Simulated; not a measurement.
The system is GaAs.

```xyz
2
Lattice="-2.4781 2.6317 1.4848 2.4781 -2.6317 1.4848 2.4781 2.6317 -1.4848" Properties=species:S:1:pos:R:3 pbc="T T T"
As    0.0000    0.0000    2.8284
Ga    0.0000    2.6317    0.3031
```

Measurements of this composition are mostly on another form, of space group No. 216.

Base run:

| Quantity | Value |
| --- | --- |
| Program | unnamed code |
| Functional | PBE |
| Potentials or basis | all-electron LAPW, scalar-relativistic |
| Cutoff | 253 eV (chosen from the basis error) |
| Basis error allowed | 0.001 eV/atom |
| k mesh | 10 × 10 × 10 |
| Occupations | gaussian, width 0.05 eV |
| Spin | no spin polarisation |

Its results: band gap on the k mesh none (metal or under the smearing width); pressure -0.1 GPa; largest force 0.013 eV/Å.

**Question.** The run is repeated on the same cell with these changes: functional from PBE to PBEsol; occupations from gaussian, width 0.05 eV to gaussian, width 0.02 eV. What comes out?

**Answer.** Band gap on the k mesh none (metal or under the smearing width); pressure -3.7 GPa; largest force 0.014 eV/Å.

Wall times with 2 atoms in the input: PBEsol single point, 61 s; PBE single point, 61 s. They ran on one thread of AMD EPYC 7R43 (Zen 3). The times give a sense of scale, and aren't a controlled comparison. The hosts were shared, and the program was a development build.
